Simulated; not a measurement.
Set up this calculation, as the native input.

```yaml
Task: relaxation of cell and atoms
Functional: PBEsol
Potentials_or_basis: all-electron LAPW, scalar-relativistic
Basis_error_allowed: 0.001 eV/atom
k_mesh: 9 × 9 × 9
Occupations: fermi-dirac, width 0.05 eV
Spin: no spin polarisation
```

AlRh:

```xyz
2
Lattice="2.9773 0.0000 0.0000 0.0000 2.9773 0.0000 0.0000 0.0000 2.9773" Properties=species:S:1:pos:R:3 pbc="T T T"
Rh    1.4887    1.4887    1.4887
Al    0.0000    0.0000    0.0000
```

The cell comes from a database or a generator and needn't be the stable form of this composition.

One way to write it, as run:

input.yaml

```yaml
crystal:
  lattice:
    - [2.97732247, 0.0, 0.0]
    - [0.0, 2.97732247, 0.0]
    - [0.0, 0.0, 2.97732247]
  atoms:
    - { symbol: Rh, position: [0.5, 0.5, 0.5] }
    - { symbol: Al, position: [0.0, 0.0, 0.0] }
kpoints:
  mp_grid: { grid: [9, 9, 9] }
scf:
  occupations: { method: fermi_dirac, width: 0.05 }
hamiltonian:
  xc: pbesol
  pseudopotentials: { kind: all_electron, lapw: { basis_error: 0.001 } }
output:
  forces: true
  stress: true
relax:
  f_tol: 0.005
  max_steps: 60
  cell: {}
```

Potentials or basis: all-electron LAPW, scalar-relativistic.

Run with:

```bash
$ dft run input.yaml --threads 1 --pin off --max-ram 3072MiB --backend cpu --events-out ev --progress --plain --runs-dir out
```

It gave:

* Relaxed volume: 13.12 Å³/atom
* Relaxed cell: a = 2.972 Å, b = 2.972 Å, c = 2.972 Å, α = 90.00°, β = 90.00°, γ = 90.00°
* Space group after relaxing (to 0.05 Å): Pm-3m (No. 221)
* Energy gained by relaxing: 0.3 meV/atom
* Ionic steps: 4
* Pressure after relaxing: 0.0 GPa

It took 37 s on 1 thread of Intel(R) Xeon(R) Processor @ 2.50GHz (Skylake/Cascade Lake), on a shared host, peak memory 0.33 GiB.
